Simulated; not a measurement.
# BaAs2Pd2: elastic constants, part 3 of 4

The task, for BaAs2Pd2: relax the cell, tighten the relaxation for response calculations and get the elastic tensor.

DFT PBEsol, scalar-relativistic, plane waves, PAW. The steps go on from the part before.

**4. Tight relaxation for the response runs, with the smearing for a metal**

Response functions are second derivatives at a minimum, so forces and stress are first brought close to zero on the mesh and occupations that the response runs use.

Input file input.yaml:

```yaml
crystal:
  lattice:
    - [4.329464425, 0.0, 0.0]
    - [0.0, 4.329464425, 0.0]
    - [0.0, 0.0, 5.6034307906]
  atoms:
    - { symbol: Ba, position: [0.0, 0.0, 0.0] }
    - { symbol: As, position: [0.5, 0.5, 0.7415632392] }
    - { symbol: As, position: [0.5, 0.5, 0.2584367608] }
    - { symbol: Pd, position: [0.5, 0.0, 0.5] }
    - { symbol: Pd, position: [0.0, 0.5, 0.5] }
basis:
  ecutwfc: 420
kpoints:
  mp_grid: { grid: [8, 8, 6] }
hamiltonian:
  xc: pbesol
scf:
  occupations: { method: fermi_dirac, width: 0.15 }
output:
  forces: true
  stress: true
  eigenvalues: true
relax:
  adjacent_minimum: "off"
  f_tol: 0.001
  max_steps: 60
  cell: { stress_tol: 0.01 }
```

On the command line:

```console
$ dft run input.yaml --threads 2 --pin off --max-ram 5120MiB --backend cpu --events-out ev --progress --plain --runs-dir out
```

Log:

```text
Warning: RAYON_NUM_THREADS=2 ignored (pool sized by the plan → 2); use --threads N
band count auto-derived: 47 (N_el = 76.0; filled up to band 38; 46 by the electrons, moments and atoms)
Engine: dft, x86_64-unknown-linux-gnu
Pseudopotentials: kind: paw
Pseudopotential: Ba, paw, valence charge 10, recommended cutoff 420 eV (normal), Ba.paw
Pseudopotential: As, paw, valence charge 15, recommended cutoff 420 eV (normal), As.paw
Pseudopotential: Pd, paw, valence charge 18, recommended cutoff 420 eV (normal), Pd.paw
Functional definition: PBEsol
  exchange = pbesol_x
  correlation = pbesol_c
Crystal: 5 atoms, lattice volume = 105.032 Å³
Basis set: ecut = 420 eV, 2035 PW (Γ), exchange–correlation on 60×60×80 points (8 copies of the dense FFT grid, shifted against one another)
Bands: 47, of which v1, the nominal top of the filled ones, is band 38 counted from 1 (37 counted from 0)
Symmetry: 16 space group operations
Space group: P4/mmm (ITA 123), of the structure as read, at distance tolerance 4.7e-5 Å
k-points: 60 of 384
Non-local potential: Ba, projectors of the file, l = 0: 3, l = 1: 2, l = 2: 2, l = 3: 2
Non-local potential: As, projectors of the file, l = 0: 2, l = 1: 2, l = 2: 3, l = 3: 1
Non-local potential: Pd, projectors of the file, l = 0: 2, l = 1: 2, l = 2: 2, l = 3: 1
PAW form: soft (Blöchl's): semilocal exchange-correlation on the pseudo side does not see the compensation charge
PAW frozen core: Ba, regenerated for the run's functional, and the local potential with it (the file was generated under x = pbe(κ = 0.804, μ = 0.2195149727645171), c = pbe(β = 0.06672455060314922))
PAW frozen core: As, regenerated for the run's functional, and the local potential with it (the file was generated under x = pbe(κ = 0.804, μ = 0.2195149727645171), c = pbe(β = 0.06672455060314922))
PAW frozen core: Pd, regenerated for the run's functional, and the local potential with it (the file was generated under x = pbe(κ = 0.804, μ = 0.2195149727645171), c = pbe(β = 0.06672455060314922))
PAW one-centre angular grid: Ba, 194 points (default); XC on 64 Gauss nodes
PAW one-centre angular grid: As, 590 points (default); XC on 64 Gauss nodes
PAW one-centre angular grid: Pd, 590 points (default); XC on 64 Gauss nodes
Initial density: superposition of atomic densities (neutral atoms: chi_scale 0, normalization atom), corrected by the library's trained network
Initial wavefunctions: pseudopotential atomic-orbital guess
Functional: x = pbesol(κ = 0.804, μ = 0.12345679012345678), c = pbesol(β = 0.046)
SCF iter   1: F=—  HF=-29305.953712 eV  |F-HF|=—  |Δ(HF+E_count)|=         —  Δρ=6.92e-3  dr2=4.49e-2  ethr=1.77e-3  ⟨swp⟩=8.4  Hψ=11960  notcnv=0  defer=9
preconditioner: auto → Kerker (q_TF=auto, 2.585 Å⁻¹)  [metal: Δε(μ)=0.113 eV  Ē_g=9.184 eV  σ=0.150 eV  W_gap=0.18  n_scr=28 (ndim 8)  ℏωp=22.3 eV  f_vac=0.002  D(μ)=2.12/eV (n_scr^D=14)]
SCF iter   2: F=—  HF=-29305.944276 eV  |F-HF|=—  |Δ(HF+E_count)|=   9.44e-3  Δρ=3.28e-3  dr2=1.20e-2  ethr=5.91e-5  ⟨swp⟩=2.2  Hψ=5320  notcnv=0  defer=8
SCF iter   3: F=—  HF=-29305.941187 eV  |F-HF|=—  |Δ(HF+E_count)|=   3.09e-3  Δρ=6.98e-4  dr2=1.14e-3  ethr=1.58e-5  ⟨swp⟩=2.0  Hψ=4030  notcnv=0  defer=8
SCF iter   4: F=—  HF=-29305.941081 eV  |F-HF|=—  |Δ(HF+E_count)|=   1.06e-4  Δρ=3.11e-4  dr2=2.67e-4  ethr=1.51e-6  ⟨swp⟩=2.4  Hψ=4777  notcnv=0  defer=8
SCF iter   5: F=—  HF=-29305.941043 eV  |F-HF|=—  |Δ(HF+E_count)|=   3.77e-5  Δρ=1.14e-4  dr2=3.80e-5  ethr=3.51e-7  ⟨swp⟩=2.0  Hψ=4749  notcnv=0  defer=8
SCF iter   6: F=—  HF=-29305.941067 eV  |F-HF|=—  |Δ(HF+E_count)|=   2.35e-5  Δρ=4.51e-5  dr2=4.03e-6  ethr=5.00e-8  ⟨swp⟩=2.0  Hψ=4799  notcnv=0  defer=8
SCF iter   7: F=—  HF=-29305.941066 eV  |F-HF|=—  |Δ(HF+E_count)|=   1.01e-6  Δρ=1.97e-5  dr2=5.60e-7  ethr=5.30e-9  ⟨swp⟩=2.0  Hψ=4665  notcnv=0  defer=8
SCF iter   8: F=-29305.941066 eV  HF=-29305.941066 eV  |F-HF|=2.53e-8  |Δ(HF+E_count)|=   9.08e-8  Δρ=6.06e-6  dr2=7.19e-8  ethr=1.32e-10  ⟨swp⟩=8.6  Hψ=12746  notcnv=0
SCF 1 converged in 8 iterations: F = -29305.941066 eV  dr2 = 7.19e-8
relax step   1: F+E_penalty+E_count = -29305.94106557 eV  Δ(F+E_penalty+E_count) = +0.000e0 eV  max|allowed force component| = 5.737e-3 eV/Å  Δτ_max = 0.0000 Å  P = +0.154 GPa  Ω = 105.032 Å³  (8 SCF iters, dr2 threshold 1.00e-7 eV, accepted)
Crystal: 5 atoms, lattice volume = 105.418 Å³
Initial density: handed on by an earlier stage of this run
Initial wavefunctions: those handed on with the density
iter 1 solved again at ethr=1.79e-6 eV; its pass at ethr=3.10e-3 eV (dr2=1.36e-3 eV) is discarded
SCF iter   1: F=—  HF=-29305.946639 eV  |F-HF|=—  |Δ(HF+E_count)|=         —  Δρ=1.23e-3  dr2=1.43e-3  ethr=1.79e-6  ⟨swp⟩=2.8  Hψ=15137  notcnv=0
preconditioner: auto → Kerker (q_TF=auto, 2.583 Å⁻¹)  [metal: Δε(μ)=0.035 eV  Ē_g=9.191 eV  σ=0.150 eV  W_gap=0.06  n_scr=28 (ndim 8)  ℏωp=22.3 eV  f_vac=0.000  D(μ)=2.28/eV (n_scr^D=14)]
SCF iter   2: F=—  HF=-29305.946389 eV  |F-HF|=—  |Δ(HF+E_count)|=   2.51e-4  Δρ=7.09e-4  dr2=6.83e-4  ethr=1.79e-6  ⟨swp⟩=1.0  Hψ=2820  notcnv=0
SCF iter   3: F=—  HF=-29305.946203 eV  |F-HF|=—  |Δ(HF+E_count)|=   1.86e-4  Δρ=1.46e-4  dr2=4.84e-5  ethr=8.98e-7  ⟨swp⟩=2.0  Hψ=3838  notcnv=0
SCF iter   4: F=—  HF=-29305.946237 eV  |F-HF|=—  |Δ(HF+E_count)|=   3.45e-5  Δρ=4.28e-5  dr2=4.20e-6  ethr=6.37e-8  ⟨swp⟩=2.4  Hψ=4813  notcnv=0
SCF iter   5: F=—  HF=-29305.946235 eV  |F-HF|=—  |Δ(HF+E_count)|=   1.94e-6  Δρ=2.26e-5  dr2=6.91e-7  ethr=5.52e-9  ⟨swp⟩=2.0  Hψ=4735  notcnv=0
SCF iter   6: F=-29305.946235 eV  HF=-29305.946235 eV  |F-HF|=5.89e-8  |Δ(HF+E_count)|=   1.88e-7  Δρ=6.92e-6  dr2=6.40e-8  ethr=6.58e-10  ⟨swp⟩=7.2  Hψ=12808  notcnv=0
SCF 2 converged in 6 iterations: F = -29305.946235 eV  dr2 = 6.40e-8
relax step   2: F+E_penalty+E_count = -29305.94623521 eV  Δ(F+E_penalty+E_count) = -5.170e-3 eV  max|allowed force component| = 4.637e-2 eV/Å  Δτ_max = 0.0054 Å  P = -0.032 GPa  Ω = 105.418 Å³  energy of the carried Pulay correction = -6.144e-5 eV  (6 SCF iters, dr2 threshold 5.00e-7 eV, accepted)
Crystal: 5 atoms, lattice volume = 105.741 Å³
Basis set: ecut = 420 eV, 2051 PW (Γ), exchange–correlation on 60×60×80 points (8 copies of the dense FFT grid, shifted against one another)
iter 1 solved again at ethr=3.12e-6 eV; its pass at ethr=3.10e-3 eV (dr2=2.37e-3 eV) is discarded
SCF iter   1: F=—  HF=-29305.948625 eV  |F-HF|=—  |Δ(HF+E_count)|=         —  Δρ=1.61e-3  dr2=2.38e-3  ethr=3.12e-6  ⟨swp⟩=2.2  Hψ=15063  notcnv=0
preconditioner: auto → Kerker (q_TF=auto, 2.582 Å⁻¹)  [metal: Δε(μ)=0.012 eV  Ē_g=9.205 eV  σ=0.150 eV  W_gap=0.02  n_scr=28 (ndim 8)  ℏωp=22.3 eV  f_vac=0.000  D(μ)=2.40/eV (n_scr^D=14)]
SCF iter   2: F=—  HF=-29305.948204 eV  |F-HF|=—  |Δ(HF+E_count)|=   4.20e-4  Δρ=9.24e-4  dr2=1.10e-3  ethr=3.12e-6  ⟨swp⟩=1.0  Hψ=2820  notcnv=0
SCF iter   3: F=—  HF=-29305.947905 eV  |F-HF|=—  |Δ(HF+E_count)|=   2.99e-4  Δρ=1.76e-4  dr2=8.83e-5  ethr=1.45e-6  ⟨swp⟩=2.0  Hψ=3756  notcnv=0
SCF iter   4: F=—  HF=-29305.947940 eV  |F-HF|=—  |Δ(HF+E_count)|=   3.46e-5  Δρ=5.99e-5  dr2=1.06e-5  ethr=1.16e-7  ⟨swp⟩=2.3  Hψ=4693  notcnv=0
SCF iter   5: F=—  HF=-29305.947936 eV  |F-HF|=—  |Δ(HF+E_count)|=   3.93e-6  Δρ=2.81e-5  dr2=1.38e-6  ethr=1.39e-8  ⟨swp⟩=2.0  Hψ=4780  notcnv=0
SCF iter   6: F=-29305.947935 eV  HF=-29305.947935 eV  |F-HF|=1.57e-7  |Δ(HF+E_count)|=   5.26e-7  Δρ=1.05e-5  dr2=1.47e-7  ethr=2.09e-10  ⟨swp⟩=6.1  Hψ=15269  notcnv=0
SCF 3 converged in 6 iterations: F = -29305.947935 eV  dr2 = 1.47e-7
relax step   3: F+E_penalty+E_count = -29305.94793494 eV  Δ(F+E_penalty+E_count) = -1.700e-3 eV  max|allowed force component| = 3.428e-2 eV/Å  Δτ_max = 0.0165 Å  P = +0.163 GPa  Ω = 105.741 Å³  energy of the carried Pulay correction = -1.127e-4 eV  (6 SCF iters, dr2 threshold 1.58e-7 eV, accepted)
[... 10 lines left out ...]
relax step   4: F+E_penalty+E_count = -29305.94796423 eV  Δ(F+E_penalty+E_count) = -2.929e-5 eV  max|allowed force component| = 8.084e-3 eV/Å  Δτ_max = 0.0018 Å  P = -0.130 GPa  Ω = 106.013 Å³  energy of the carried Pulay correction = -1.557e-4 eV  (6 SCF iters, dr2 threshold 8.35e-8 eV, accepted)
[... 10 lines left out ...]
relax step   5: F+E_penalty+E_count = -29305.94805606 eV  Δ(F+E_penalty+E_count) = -9.183e-5 eV  max|allowed force component| = 2.357e-3 eV/Å  Δτ_max = 0.0011 Å  P = +0.004 GPa  Ω = 105.824 Å³  energy of the carried Pulay correction = -1.259e-4 eV  (6 SCF iters, dr2 threshold 4.37e-8 eV, accepted)
[... 10 lines left out ...]
relax step   6: F+E_penalty+E_count = -29305.94805455 eV  Δ(F+E_penalty+E_count) = +1.501e-6 eV  max|allowed force component| = 5.412e-5 eV/Å  Δτ_max = 0.0004 Å  P = +0.000 GPa  Ω = 105.841 Å³  energy of the carried Pulay correction = -1.285e-4 eV  (6 SCF iters, dr2 threshold 3.47e-10 eV, accepted)
Initial wavefunctions: pseudopotential atomic-orbital guess (no wavefunctions were taken with the density)
iter 1 solved again at ethr=3.45e-6 eV; its pass at ethr=3.10e-3 eV (dr2=2.62e-3 eV) is discarded
SCF iter   1: F=—  HF=-29305.948147 eV  |F-HF|=—  |Δ(HF+E_count)|=         —  Δρ=8.84e-5  dr2=2.68e-7  ethr=3.45e-6  ⟨swp⟩=2.7  Hψ=17658  notcnv=0
eigensolver tolerance schedule: the retry pair's looser diagonalisation over-reported the residual by 9785.85 of it (diagonalisation noise at an unbounded share of the residual, at the tolerance the schedule requests for it); recorded, not acted on — ethr = c·dr2/N_el stays at c = 1.0e-1
preconditioner: auto → Kerker (q_TF=auto, 2.582 Å⁻¹)  [metal: Δε(μ)=0.017 eV  Ē_g=9.185 eV  σ=0.150 eV  W_gap=0.03  n_scr=28 (ndim 8)  ℏωp=22.2 eV  f_vac=0.000  D(μ)=2.39/eV (n_scr^D=14)]
SCF iter   2: F=—  HF=-29305.948202 eV  |F-HF|=—  |Δ(HF+E_count)|=   5.50e-5  Δρ=4.47e-5  dr2=6.64e-8  ethr=3.52e-10  ⟨swp⟩=3.5  Hψ=6691  notcnv=0
SCF iter   3: F=—  HF=-29305.948206 eV  |F-HF|=—  |Δ(HF+E_count)|=   3.87e-6  Δρ=5.30e-6  dr2=1.12e-9  ethr=8.74e-11  ⟨swp⟩=2.4  Hψ=4920  notcnv=0
SCF iter   4: F=—  HF=-29305.948206 eV  |F-HF|=—  |Δ(HF+E_count)|=   5.37e-8  Δρ=5.89e-7  dr2=1.55e-10  ethr=1.47e-12  ⟨swp⟩=2.0  Hψ=5038  notcnv=0
SCF iter   5: F=—  HF=-29305.948206 eV  |F-HF|=—  |Δ(HF+E_count)|=  8.73e-11  Δρ=1.99e-7  dr2=2.66e-11  ethr=1.00e-12  ⟨swp⟩=1.4  Hψ=2850  notcnv=0
SCF iter   6: F=—  HF=-29305.948206 eV  |F-HF|=—  |Δ(HF+E_count)|=  7.28e-12  Δρ=7.06e-8  dr2=4.38e-12  ethr=1.00e-12  ⟨swp⟩=1.1  Hψ=2827  notcnv=0
SCF iter   7: F=-29305.948206 eV  HF=-29305.948206 eV  |F-HF|=0.00e0  |Δ(HF+E_count)|=    0.00e0  Δρ=1.89e-8  dr2=8.03e-13  ethr=1.00e-12  ⟨swp⟩=6.6  Hψ=12607  notcnv=0
SCF 7 converged in 7 iterations: F = -29305.948206 eV  dr2 = 8.03e-13
relax step   7: F+E_penalty+E_count = -29305.94820606 eV  Δ(F+E_penalty+E_count) = -1.515e-4 eV  max|allowed force component| = 8.061e-5 eV/Å  Δτ_max = 0.0000 Å  P = -0.000 GPa  Ω = 105.841 Å³  stress off target by 1.26e-3 GPa  SCF on the basis re-selected at this cell (its energy is not comparable with the rows above)  (7 SCF iters)
basis re-selected at this cell: Δ(F+E_penalty+E_count) = -1.515e-4 eV, ΔP = -0.000 GPa vs the last step (what re-selecting the basis moved, of the pressure what is left beyond the Pulay correction that the steps carried, after the strain that the cell walked since its last selection, with what the two solves' SCF thresholds leave and, on support functions, any second-order correction that the steps lacked; it is no measure of the basis error at this ecutwfc). This SCF's stress stands 1.26e-3 GPa from its target on what of the cell is left free (relax.cell.stress_tol is 1.00e-2 GPa) and its largest allowed force component is 8.06e-5 eV/Å (relax.f_tol is 1.00e-3 eV/Å): within both
SCF converged after 7 iterations
Free energy (F): -29305.948206 eV
Harris-Foulkes:  -29305.948206 eV  (|F-HF|=0.00e0)
Internal energy: -29305.768489 eV  (E = F + TS)
E sigma→0 (E₀):  -29305.858347 eV
Entropy (-TS):   -0.179717 eV (-35.943 meV/atom)
Fermi energy:    13.390759 eV
--- Per-component energies (eV) ---
  E_band       = -887.895920
  E_kinetic    = 1407.898014
  E_local      = -9711.849783  (includes V_loc(G=0)·N_el)
  E_nonlocal   = -837.513815
  E_hartree    = 4605.834380
  E_xc         = -662.139410
  E_vxc        = -719.869519  (∫ρ·V_xc dr)
  E_paw        = -16098.796016  (= ΣΔE_a)
  E_vpaw       = -238.229941  (= ΣTr[D̂ρ^β])
  E_aug_tail   = 0.000440  (compensation charges beyond the density's cutoff)
  E_ewald      = -8011.891636
  E_core_change = 2.689339  (= ΣΔE_core)
  E_smearing   = -0.179717  (= −TS)
  E_closure    = 0.000000  (closes the sum)
  Σ components = -29305.948206   (vs F -29305.948206, Δ=0.00e0)
--- Forces (eV/Å), atoms counted from 1 ---
  atom   1  Ba     0.00000000     0.00000000     0.00000000
  atom   2  As     0.00000000     0.00000000    -0.00008061
  atom   3  As     0.00000000     0.00000000     0.00008061
  atom   4  Pd     0.00000000     0.00000000     0.00000000
  atom   5  Pd     0.00000000     0.00000000     0.00000000
  max |Σ_I F_I| component: 7.10e-30 eV/Å
--- Stress (GPa, compression-positive) ---
       -0.000825       0.000000       0.000000
        0.000000      -0.000825       0.000000
        0.000000       0.000000       0.001261
  P = ⅓ Tr σ = -0.0001 GPa (-0.001 kbar)
--- Band table (eV; the first three rows and the last of 60) ---
  k-point 0: bands = ["-70.8737", "-70.8645", "-36.8324", "-36.8324", "-36.7256", "-36.7116", "-36.3753", "-36.3753", "-22.2817", "-22.2394", "-22.2394", "-22.2214", "-22.2214", "-22.2164", "-22.1628", "-22.1589", "-22.1575", "-22.1552", "-13.9890", "0.4580", "0.5494", "0.8183", "0.8183", "4.2613", "6.9164", "8.6222", "8.6222", "9.4367", "9.5875", "10.6965", "11.0345", "11.0345", "11.1675", "11.1675", "11.2072", "11.5628", "12.4802", "14.6195", "15.8217", "15.8217", "16.1822", "17.3691", "17.7942", "18.0069", "18.0104", "18.5825", "18.5825"]
  k-point 1: bands = ["-70.8737", "-70.8645", "-36.8324", "-36.8324", "-36.7256", "-36.7116", "-36.3753", "-36.3753", "-22.2784", "-22.2384", "-22.2384", "-22.2224", "-22.2224", "-22.2197", "-22.1627", "-22.1590", "-22.1574", "-22.1553", "-13.9885", "0.2432", "0.8165", "0.8165", "0.8611", "3.8109", "7.4876", "8.6413", "8.6413", "9.4384", "9.6662", "10.7586", "10.9846", "10.9846", "11.2370", "11.2370", "11.3029", "11.5649", "12.4802", "14.4362", "15.6139", "15.6139", "15.7537", "16.7452", "17.7502", "17.7862", "18.2258", "18.6737", "18.9522"]
  k-point 2: bands = ["-70.8737", "-70.8645", "-36.8324", "-36.8324", "-36.7257", "-36.7116", "-36.3753", "-36.3753", "-22.2703", "-22.2360", "-22.2360", "-22.2279", "-22.2247", "-22.2247", "-22.1624", "-22.1592", "-22.1572", "-22.1556", "-13.9876", "0.0857", "0.8129", "0.8129", "1.2970", "3.0441", "8.4979", "8.6788", "8.6788", "9.4416", "9.8216", "10.8961", "10.9819", "10.9819", "11.2714", "11.2714", "11.5713", "11.6406", "12.4803", "14.0658", "14.3275", "15.3261", "15.3261", "16.4042", "17.5409", "17.6669", "17.7907", "18.3895", "18.7253"]
  k-point 59: bands = ["-70.8690", "-70.8690", "-36.8747", "-36.7874", "-36.7183", "-36.7183", "-36.4175", "-36.3393", "-22.2643", "-22.2375", "-22.2375", "-22.2335", "-22.2255", "-22.2255", "-22.1611", "-22.1591", "-22.1568", "-22.1561", "-13.9316", "0.4217", "0.4217", "0.8199", "1.9917", "2.3638", "7.6714", "7.6714", "9.6615", "9.9910", "10.1826", "10.1826", "10.7921", "10.7943", "10.7943", "11.4613", "11.4613", "11.6147", "12.0299", "13.1428", "13.1428", "14.4454", "15.3318", "18.5193", "19.3751", "19.3751", "19.7777", "19.7777", "19.8919"]
--- Relaxed structure (6 steps of the walk, 6 accepted, 1 SCFs on fresh bases) ---
  F+E_penalty+E_count = -29305.94820606 eV   max|allowed force component| = 8.061e-5 eV/Å   (the final SCF, on the basis selected at the relaxed cell)
  cell:  # Å, volume = 105.8408 Å³
    - [4.300786753932561, -1.3806721682646088e-36, 0.0]
    - [-1.3806721682646088e-36, 4.300786753932561, 0.0]
    - [0.0, 0.0, 5.722124378457424]
  atoms:
    - { symbol: Ba, position: [-8.672691831093135e-35, -1.6351438615625405e-35, -1.5479119318176302e-19] }
    - { symbol: As, position: [0.5, 0.5, 0.7380895889455623] }
    - { symbol: As, position: [0.5, 0.5, 0.26191041105443763] }
    - { symbol: Pd, position: [0.5, 4.0035828448885155e-35, 0.5] }
    - { symbol: Pd, position: [1.1972519879028592e-35, 0.5, 0.5] }
```

It took 3.1 min on 2 threads of Intel Xeon at 2.50GHz (Skylake/Cascade Lake), shared host; peak memory 0.59 GiB.

Relaxation path:

```csv
step,E - E(step 1) (eV/cell),largest force component (eV/Å),pressure (GPa),volume (Å³)
1,0.0000,0.0057,0.15,105.03
2,-0.0052,0.0464,-0.03,105.42
3,-0.0069,0.0343,0.16,105.74
4,-0.0069,0.0081,-0.13,106.01
5,-0.0070,0.0024,0.00,105.82
6,-0.0070,0.0001,0.00,105.84
7,-0.0071,0.0001,0.00,105.84
```

Step 1 is the start. Step 7 repeats the geometry before it on a plane-wave basis chosen anew for that cell, so its energy need not be comparable with the rows above.

|  | before | after | change |
| --- | --- | --- | --- |
| a (Å) | 4.329 | 4.301 | -0.7 % |
| b (Å) | 4.329 | 4.301 | -0.7 % |
| c (Å) | 5.603 | 5.722 | +2.1 % |
| volume (Å³/atom) | 21.01 | 21.17 | +0.8 % |
| shortest distance (Å) | 2.553 | 2.546 | -0.3 % |
| space group (0.01 Å) | P4/mmm | P4/mmm | same |

The run keeps the 16 symmetry operations of the start, so it could not have lowered the symmetry.

(Part 3 of 4 ends here.)
